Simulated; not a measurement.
# MnV under pressure

Level of theory: DFT PBEsol, scalar-relativistic, plane waves, PAW. Cutoff 420 eV, 14×14×14 k-points (Γ-centred), Fermi-Dirac smearing of 0.15 eV. No spin polarisation. Phonons by linear response, acoustic sum rule imposed.

Relaxed structure:
```
Mn V
1.0
     2.83798    0.00000    0.00000
     0.00000    2.83798    0.00000
     0.00000    0.00000    2.83798
Mn V
1 1
Direct
  0.00000 0.00000 0.00000
  0.50000 0.50000 0.50000
```

In a metal, frequencies and elastic constants depend on the k mesh and the smearing, soft modes and shear constants most. Spin polarisation was left out, and a magnetic state may lie lower.

The cell is relaxed again at 2 and 6 GPa. How do volume, gap and optical modes at Γ (cm⁻¹, counted from the lowest optical one; a degenerate one stands once) change?

Results:

```
          0 GPa  2 GPa  6 GPa
    V/V0  1.000  0.993  0.978
gap (eV)   0.00   0.00   0.00
  mode 1    257    261    269
```

Run times: 3 timed runs behind this (PBEsol phonon) took 38 s of wall time each, on one thread of Arm Neoverse V1. The hosts were shared, so the times are rough. The program was a development build.
